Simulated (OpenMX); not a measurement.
Runs of OpenMX 3.8.5 on PtS. Symmetry: P4_2/mmc, No. 131, tetragonal system. The conventional cell has a = 3.494 Å, b = 3.494 Å, c = 6.116 Å, α = 90.00°, β = 90.00°, γ = 90.00°. Around Pt (site symmetry mmm) lie 4 S at 2.32 Å. Around S (site symmetry -4m2) lie 4 Pt at 2.32 Å. The cell comes from a database or a generator and needn't be the stable form of this composition.

```tsv
cell	gap on the mesh (eV)	pressure (GPa)
P4_2/mmc, 18.67 Å³/atom	(b)	5.2
P4_2/mmc, 17.93 Å³/atom	0.49	(c)
P4_2/mmc, 17.18 Å³/atom	0.72	21.4
P4_2/mmc, 19.42 Å³/atom	0.13	(a)
P4_2/mmc, 16.43 Å³/atom	0.86	33.0
```

Alike in all rows: task single point; level PBE; potentials or basis OpenMX 2013 PBE set, Pt7.0-s3p2d2f1, S7.0-s2p2d1f1, grid cutoff 400 Ry; no spin polarisation; k mesh 7 × 7 × 5; smearing fermi-dirac 0.05 eV.

Problem. Estimate the missing entries.

Solution. (a) -0.2; (b) 0.30; (c) 12.3.

Caveats: spin-orbit coupling is left out, which moves the levels of the heavy elements; an odd mesh through Γ misses points on the zone boundary, where band edges often lie; the basis of atomic orbitals isn't converged, which shifts pressures, moduli and gaps.

A k mesh can miss the band edges, and the runs leave out spin-orbit coupling on Pt.

Time and hardware: 5 timed runs behind this (PBE single point; inputs of 4 atoms) took 4.2 to 4.6 min of wall time each (median 4.5 min), on one thread of Arm Neoverse V1. Launch command: `openmx PtS.dat -nt 1 > PtS.std`. The hosts were shared with other jobs, which can slow a run.
